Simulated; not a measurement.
Input and command of a calculation (plane waves; scalar-relativistic PAW potentials unless the input names others):

```yaml
crystal:
  lattice:
    - [0.0, 1.8123376925, 1.8123376925]
    - [1.8123376925, 0.0, 1.8123376925]
    - [1.8123376925, 1.8123376925, 0.0]
  atoms:
    - { symbol: B, position: [0.0, 0.0, 0.0] }
    - { symbol: "N", position: [0.25, 0.25, 0.25] }
basis:
  ecutwfc: 420
kpoints:
  mp_grid: { grid: [12, 12, 12] }
hamiltonian:
  xc: pbe
scf:
  occupations: { method: gaussian, width: 0.02 }
  max_iter: 80
output:
  forces: true
  eigenvalues: true
  stress: true
total_charge: -6
```

```bash
dft run input.yaml --threads 1 --pin off --max-ram 2560MiB --backend cpu --events-out ev --progress --plain --runs-dir out
```

Abridged log:
```
Basis set: ecut = 420 eV, 259 PW (Γ), exchange–correlation on 36×36×36 points (8 copies of the dense FFT grid, shifted against one another)
Bands: 11, of which v1, the nominal top of the filled ones, is band 7 counted from 1 (6 counted from 0)
Symmetry: 24 space group operations
k-points: 72 of 1728 (time reversal used)
SCF iter   1: F=—  HF=-459.173421 eV  |F-HF|=—  |Δ(HF+E_count)|=         —  Δρ=1.02e0  dr2=1.10e2  ethr=1.77e-3  ⟨swp⟩=4.0  Hψ=4112  notcnv=0
SCF iter   2: F=—  HF=-418.203933 eV  |F-HF|=—  |Δ(HF+E_count)|=    4.10e1  Δρ=2.21e-1  dr2=3.14e0  ethr=1.77e-3  ⟨swp⟩=4.8  Hψ=3749  notcnv=0  defer=21
SCF iter   3: F=—  HF=-417.413792 eV  |F-HF|=—  |Δ(HF+E_count)|=   7.90e-1  Δρ=5.52e-2  dr2=1.49e-1  ethr=1.77e-3  ⟨swp⟩=3.0  Hψ=2255  notcnv=0  defer=22
SCF iter   4: F=—  HF=-417.457970 eV  |F-HF|=—  |Δ(HF+E_count)|=   4.42e-2  Δρ=1.64e-2  dr2=1.23e-2  ethr=1.07e-3  ⟨swp⟩=2.5  Hψ=1525  notcnv=0  defer=23
SCF iter   5: F=—  HF=-417.459285 eV  |F-HF|=—  |Δ(HF+E_count)|=   1.31e-3  Δρ=2.12e-3  dr2=2.79e-4  ethr=8.75e-5  ⟨swp⟩=2.1  Hψ=1517  notcnv=0  defer=23
SCF iter   6: F=—  HF=-417.459196 eV  |F-HF|=—  |Δ(HF+E_count)|=   8.87e-5  Δρ=2.68e-4  dr2=4.33e-6  ethr=1.99e-6  ⟨swp⟩=2.3  Hψ=1333  notcnv=0  defer=23
SCF iter   7: F=—  HF=-417.459199 eV  |F-HF|=—  |Δ(HF+E_count)|=   2.63e-6  Δρ=8.17e-5  dr2=4.55e-7  ethr=3.09e-8  ⟨swp⟩=2.3  Hψ=1262  notcnv=0  defer=23
SCF iter   8: F=-417.459199 eV  HF=-417.459199 eV  |F-HF|=1.14e-8  |Δ(HF+E_count)|=   1.31e-7  Δρ=1.44e-5  dr2=1.24e-8  ethr=7.14e-10  ⟨swp⟩=6.2  Hψ=4095  notcnv=0
SCF 1 converged in 8 iterations: F = -417.459199 eV  dr2 = 1.24e-8
SCF converged after 8 iterations
Free energy (F): -417.459199 eV
Harris-Foulkes:  -417.459199 eV  (|F-HF|=1.14e-8)
Internal energy: -417.458820 eV  (E = F + TS)
E sigma→0 (E₀):  -417.459009 eV
Entropy (-TS):   -0.000379 eV (-0.189 meV/atom)
Fermi energy:    24.048891 eV
--- Forces (eV/Å), atoms counted from 1 ---
  atom   1  B      0.00000000     0.00000000     0.00000000
  atom   2  N      0.00000000     0.00000000     0.00000000
--- Stress (GPa, compression-positive) ---
      165.976929       0.000000       0.000000
        0.000000     165.976929       0.000000
        0.000000       0.000000     165.976929
  P = ⅓ Tr σ = 165.9769 GPa (1659.769 kbar)
```

What should be changed?

The fault is a net charge on a solid that should be neutral, 6 electrons a cell too many, offset by a uniform background, so that energy and pressure hang on that convention (total_charge: not typed → -6, the first being the value of the sound run). Setting it back cures it. The run converged all the same, with a total energy on another zero, pressure 165.98 GPa (with the neutralising background of the charged cell), largest force 0.000 eV/Å, no gap on the mesh, so convergence alone doesn't show that an input is right. A reference run on usual settings, whose relaxation ended at this geometry, converged, and the end of its own relaxation has pressure 0.00 GPa, largest force 0.000 eV/Å, gap on the mesh 4.46 eV.

The run took 1.4 s on 1 thread of Intel(R) Xeon(R) Platinum 8375C CPU @ 2.90GHz (Ice Lake), on a shared host, peak memory 0.32 GiB.